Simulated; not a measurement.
**NiS (P6_3/mmc), symmetry broken, then relaxed**

Computed with DFT PBE, scalar-relativistic, plane waves, PAW. Cutoff 420 eV, Γ-centred 12×12×4 k-points, Gaussian smearing of 0.15 eV. No spin polarisation. A magnetic state may lie lower. Energies are free energies at this smearing, counted from the undisturbed cell; pressure is positive in compression.

The undisturbed cell (relaxed at this level; it needn't be the usual structure):

```
CELL_PARAMETERS angstrom
3.45066 0.00000 0.00000
-1.72533 2.98836 0.00000
0.00000 0.00000 10.37766
ATOMIC_POSITIONS crystal
Ni 0.00000 0.00000 0.00000
Ni 0.00000 0.00000 0.50000
Ni 0.00000 0.00000 0.25000
Ni 0.00000 0.00000 0.75000
S 0.33333 0.66667 0.12500
S 0.33333 0.66667 0.62500
S 0.66667 0.33333 0.37500
S 0.66667 0.33333 0.87500
```

The atoms are displaced (Å, in the unstrained cell):

```
atom ux uy uz
 Ni1   0.020   0.033   0.160
 Ni2  -0.046   0.091   0.112
 Ni3  -0.036  -0.064  -0.021
 Ni4  -0.023  -0.166  -0.241
  S5  -0.085   0.127  -0.205
  S6   0.133   0.089   0.122
  S7  -0.049  -0.186   0.058
  S8   0.086   0.076   0.015
```

The atoms are then relaxed in that fixed cell.

Problem. Does the relaxation return to the undisturbed structure?

Solution. Yes (up to a choice of domain or origin): same space group and volume, and an energy 0.0 meV/atom from it. The disturbance itself cost 161.4 meV/atom. The final space group reads P6_3/mmc (tolerance 0.05 Å) and the volume changes by 0.00 %.

Final structure:

```
Ni S
1.0
     3.45066    0.00000    0.00000
    -1.72533    2.98836    0.00000
     0.00000    0.00000   10.37766
Ni S
4 4
Direct
  0.00043 0.99872 0.00000
  0.00077 0.00192 0.50001
  0.00044 0.00131 0.24999
  0.99806 0.99789 0.74999
  0.33381 0.66668 0.12499
  0.33313 0.66683 0.62501
  0.66734 0.33504 0.37501
  0.66602 0.33162 0.87499
```

The relaxation, step by step (energy from the first step):

| step | ΔE (meV/atom) | largest force component (eV/Å) | pressure (GPa) |
| --- | --- | --- | --- |
| 1 | 0.0 | 3.423 | n/a |
| 2 | -84.6 | 2.038 | n/a |
| 3 | -159.8 | 0.132 | n/a |
| 4 | -161.4 | 0.006 | n/a |
| 5 | -161.4 | 0.007 | n/a |

Frames along the relaxation (Å, eV/Å):

```xyz
8
Lattice="3.451 0.000 0.000 -1.725 2.988 0.000 0.000 0.000 10.378" Properties=species:S:1:pos:R:3:forces:R:3 pbc="T T T" step=1
Ni    0.020    0.033    0.160   -0.825    0.793   -2.099
Ni   -0.046    0.091    5.301    0.068    0.087   -1.647
Ni   -0.036   -0.064    2.574   -0.116   -0.338    0.754
Ni   -0.023   -0.166    7.542    2.061    1.057    3.423
S    -0.085    2.119    1.093    1.113   -0.841    1.773
S     0.133    2.082    6.609   -2.200   -1.509   -1.702
S     1.677    0.811    3.949    0.106    0.788   -0.540
S     1.812    1.072    9.095   -0.206   -0.036    0.040
8
Lattice="3.451 0.000 0.000 -1.725 2.988 0.000 0.000 0.000 10.378" Properties=species:S:1:pos:R:3:forces:R:3 pbc="T T T" step=2
Ni    0.019    0.031    0.138   -0.350    0.498   -1.515
Ni   -0.056    0.087    5.248    0.097    0.002   -0.880
Ni   -0.029   -0.066    2.603   -0.110   -0.235    0.426
Ni   -0.003   -0.151    7.591    0.940    0.632    2.038
S    -0.056    2.088    1.174    0.575   -0.544    1.100
S     0.100    2.054    6.547   -1.072   -0.833   -0.849
S     1.678    0.870    3.914    0.086    0.632   -0.304
S     1.797    1.065    9.106   -0.166   -0.152   -0.016
8
Lattice="3.451 0.000 0.000 -1.725 2.988 0.000 0.000 0.000 10.378" Properties=species:S:1:pos:R:3:forces:R:3 pbc="T T T" step=3
Ni    0.043   -0.025    0.005   -0.084    0.031   -0.085
Ni   -0.005    0.059    5.197    0.035   -0.042   -0.063
Ni   -0.013    0.022    2.593    0.002   -0.018    0.031
Ni   -0.038   -0.073    7.772    0.126    0.128    0.132
S     0.004    1.995    1.290    0.070   -0.025    0.058
S     0.003    2.009    6.489   -0.127   -0.095   -0.059
S     1.721    1.028    3.895   -0.008    0.036   -0.019
S     1.735    0.961    9.080   -0.013   -0.015    0.004
8
Lattice="3.451 0.000 0.000 -1.725 2.988 0.000 0.000 0.000 10.378" Properties=species:S:1:pos:R:3:forces:R:3 pbc="T T T" step=4
Ni    0.004   -0.004    0.000   -0.003    0.001    0.000
Ni   -0.001    0.006    5.189    0.000   -0.003   -0.001
Ni   -0.001    0.004    2.594    0.002   -0.002    0.001
Ni   -0.003   -0.006    7.783    0.006    0.006    0.001
S     0.002    1.992    1.297   -0.001    0.000    0.001
S    -0.001    1.993    6.486   -0.003   -0.003   -0.001
S     1.725    1.001    3.892    0.001   -0.004   -0.001
S     1.726    0.991    9.080   -0.002    0.004    0.000
8
Lattice="3.451 0.000 0.000 -1.725 2.988 0.000 0.000 0.000 10.378" Properties=species:S:1:pos:R:3:forces:R:3 pbc="T T T" step=5
Ni    0.004   -0.004    0.000   -0.004    0.001    0.000
Ni   -0.001    0.006    5.189    0.000   -0.003   -0.001
Ni   -0.001    0.004    2.594    0.002   -0.002    0.001
Ni   -0.003   -0.006    7.783    0.006    0.007    0.001
S     0.002    1.992    1.297   -0.001    0.000    0.001
S    -0.001    1.993    6.486   -0.003   -0.003   -0.001
S     1.725    1.001    3.892    0.001   -0.004   -0.001
S     1.726    0.991    9.080   -0.002    0.004    0.001
```

Cost: 3 runs of about 17 core-minutes in all, on Arm Neoverse V2 (shared hosts).